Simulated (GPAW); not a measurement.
SnSeS:

```
CELL_PARAMETERS angstrom
3.76020 0.00000 0.00000
-1.88010 3.25643 0.00000
0.00000 0.00000 6.36403
ATOMIC_POSITIONS crystal
Sn 0.33333 0.66667 0.00765
Se 0.00000 0.00000 0.75771
S 0.66667 0.33333 0.23464
```

The cell comes from a database or a generator and needn't be the stable form of this composition.

Base run:

* Program: GPAW 26.7.0
* Functional: PBEsol
* Potentials or basis: PAW data sets generated in the run's folder for this functional
* Cutoff: 600 eV
* Basis: pw
* k mesh: 8 × 8 × 4
* Occupations: fermi-dirac, width 0.05 eV
* Spin: no spin polarisation

Its results: band gap on the k mesh 0.94 eV, indirect (least direct gap 1.32 eV); pressure -0.9 GPa; largest force 0.027 eV/Å.

Question: The run is repeated on the same cell with these changes: k mesh from 8 × 8 × 4 to 7 × 7 × 4. What comes out?

Answer: Band gap on the k mesh 0.99 eV, indirect (least direct gap 1.32 eV); pressure -0.9 GPa; largest force 0.025 eV/Å.

Caveats: spin-orbit coupling is left out, which moves the levels of the heavy elements; this functional lacks dispersion, which binds the layers, so the pressure and a relaxed spacing across them are unreliable.

A k mesh can miss the band edges.

Wall time of the runs with 3 atoms in the input: PBEsol single point, 51 s; PBEsol band structure, 2.4 min. They ran on one thread of Arm Neoverse V1. This isn't a like-for-like benchmark. The hosts were shared with other jobs, which can slow a run.
